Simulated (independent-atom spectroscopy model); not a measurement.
# Photoelectron survey of Sr₂HN

Material: Sr₂HN, density 3.98 g/cm³ (from a DFT-relaxed cell). Peak areas are calculated for a homogeneous solid (computed cross sections, dipole angular factors, TPP-2M paths, tabulated binding energies of the elements, no chemical shifts). The TPP-2M gap parameter is set to 0, which shortens the paths if the solid is an insulator. Listed are full shells bound by more than 14 eV, with kinetic energy above 150 eV and area above 1 % of the strongest (a doublet is listed only if both partners pass the cuts on binding and kinetic energy, and then whole if its stronger partner passes 1 %); Auger lines and the 2s levels of N, O and F are left out, and shallow levels are bands in real solids.

Conditions: photon energy 1486.7 eV, 60° between source and analyser.

```tsv
binding energy (eV)	assignment	relative intensity
20.1	Sr 4p3/2	13.4
21.6	Sr 4p1/2	7.0
38.9	Sr 4s	7.8
134.2	Sr 3d5/2	71.4
136.0	Sr 3d3/2	49.2
270.0	Sr 3p3/2	100.0
280.3	Sr 3p1/2	51.1
358.7	Sr 3s	41.6
401.6	N 1s	19.1
```

No peak is listed for H: its lines are not excited, lie outside the range or fall under the cut.
